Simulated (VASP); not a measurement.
Crystal: PrAs.

```
Pr As
1.0
     3.92470    0.00000    0.00000
     0.00000    3.92470    0.00000
     0.00000    0.00000    3.28098
Pr As
1 1
Direct
  0.00000 0.00000 0.00000
  0.50000 0.50000 0.50000
```

The cell comes from a database or a generator and needn't be the stable form of this composition.

- Program: VASP 6.6.1
- Task: single point
- Functional: PBE
- Potentials or basis: VASP PAW PBE potentials, release 64 (Pr, As)
- Cutoff: 520 eV
- k mesh: 7 × 7 × 8
- Occupations: fermi-dirac, width 0.05 eV
- Spin: collinear spin, ferromagnetic start
- Starting moments: [2.0, 0.0] μB

On this cell: pressure -3.0 GPa; largest force under 0.003 eV/Å; net moment 2.43 μB per cell; site moments Pr +2.16; As -0.07 μB; band gap on the k mesh none (metal or under the smearing width).

The same run follows on a disturbed copy (atoms moved at random, drawn with an rms of 0.05 Å):

```xyz
2
Lattice="3.9247 0.0000 0.0000 0.0000 3.9247 0.0000 0.0000 0.0000 3.2810" Properties=species:S:1:pos:R:3 pbc="T T T"
Pr   -0.0006   -0.0163    0.0155
As    1.9678    1.9478    1.6551
```

Q: What does the disturbed cell give?

A: The energy (extrapolated to zero smearing) moves by +0.0 meV/atom; pressure -3.0 GPa; largest force 0.015 eV/Å; net moment 2.43 μB per cell; site moments Pr +2.16; As -0.07 μB; band gap on the k mesh none (metal or under the smearing width).

Forces on the atoms (eV/Å):
```
Pr   0.014  0.004  0.000
As  -0.014 -0.004  0.000
```

Stress tensor (GPa, compression positive):
```
-4.57  0.00  0.00
 0.00 -4.57  0.00
 0.00  0.00  0.00
```

Caveats: the magnetic or orbital state may not be the lowest; spin-orbit coupling is left out, which moves the levels of the heavy elements; without U or exact exchange the f levels are misplaced, which can close gaps and shift moments and volumes.

Of two timed runs behind this (PBE single point; inputs of 2 atoms), the shorter needed 77 s of wall time and the longer 6.4 min, on one MPI rank of Intel Xeon 6975P-C (Granite Rapids). Launch command: `mpirun -np 1 vasp_std > vasp.out`. The hosts were shared with other jobs, which can slow a run.
